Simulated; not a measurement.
LaP, a database entry at a rescaled volume

```yaml
crystal:
  lattice:
    - [0.00000, 3.05451, 3.05451]
    - [3.05451, 0.00000, 3.05451]
    - [3.05451, 3.05451, 0.00000]
  atoms:
    - { symbol: P, position: [0.50000, 0.50000, 0.50000] }
    - { symbol: La, position: [0.00000, 0.00000, 0.00000] }
```

Single point with PBE, no spin polarisation. Cutoff 420 eV, PAW datasets, 7×7×7 Γ-centred k mesh, cold filling (width 0.0578 eV).

Question: What does the stress say?

Answer: The pressure is -1.9 GPa (compression positive), so with the atoms held at these fractions the cell would first shrink.

Question: What is the formation energy?

Answer: -1.59 eV an atom against the elements' usual phases (free molecules for gases, crystals otherwise, with no correction for O₂ or N₂), so it is bound against them; other compounds may still compete. Relaxing would lower it.

Question: Metal or insulator?

Answer: It is a metal on this mesh, though the bands barely overlap, with about 0.059 states/eV a cell as the mean within 0.25 eV of the Fermi level, mostly P p (57 %), La d (27 %) and La f (13 %).

Question: Are the atoms at rest?

Answer: The forces vanish by the symmetry of the sites.

Question: Describe some of the short contacts.

Answer: P–La at 3.05 Å: least valence density 0.22 e/Å³ and ELF 0.25 there. These are pseudo-fields; inside the PAW spheres they differ from the all-electron ones.

Question: Give the Bader charges.

Answer: Bader charges in e: La +1.64, P -1.64. In the mean La gives up most and P takes most.

Origin: a database entry at a rescaled volume. Caveats: f levels without a U or exact exchange are poorly placed.

Time and hardware: the run behind this (2 atoms in its input) took 7.5 s (wall time) on one thread (processor not recorded). The program was a development build.
